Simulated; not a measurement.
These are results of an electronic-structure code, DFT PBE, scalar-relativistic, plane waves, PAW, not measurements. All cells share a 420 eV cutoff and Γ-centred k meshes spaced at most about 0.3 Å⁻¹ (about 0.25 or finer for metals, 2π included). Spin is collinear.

These are static total energies at zero pressure.

Two relaxed structures of CrAu4:

A. (parallel moments up to 3.2 μB)

Space group P-43m (No. 215). a = 4.811 Å, b = 4.811 Å, c = 4.811 Å, α = 90.00°, β = 90.00°, γ = 90.00°
| atom | site | symmetry | x | y | z |
| --- | --- | --- | --- | --- | --- |
| Cr | 1a | -43m | 0.0000 | 0.0000 | 0.0000 |
| Au | 4e | .3m | 0.2968 | 0.7032 | 0.7032 |

B. (parallel moments up to 3.6 μB)

Space group I4/m (No. 87). a = 6.528 Å, b = 6.528 Å, c = 4.085 Å, α = 90.00°, β = 90.00°, γ = 90.00°
```tsv
atom	site	symmetry	x	y	z
Cr	2a	4/m..	0.0000	0.0000	0.0000
Au	8h	m..	0.2035	0.6022	0.0000
```

**Question.** Which form is favoured at zero pressure, and by what margin per atom?

**Answer.** B is lower, by 0.65 eV/atom. A has space group P-43m (No. 215), 22.3 Å³/atom and no gap on its mesh; B has Cr and Au ordered on fcc sites, space group I4/m (No. 87), 17.4 Å³/atom and no gap. Counting all near atoms (those within 1.25 times the shortest distance at each site; a plus sign parts nearer from farther groups), A has Cr 4, Au 1+3 and B has Cr 12, Au 12. The denser one is the lower, and pressure would at first widen the difference. Origin: A, invented; B, reached from a Materials Project cell.

Spin–orbit coupling, which can matter for Au, is left out. Another magnetic order may lie lower. Cells relaxed within their symmetry can be saddle points.
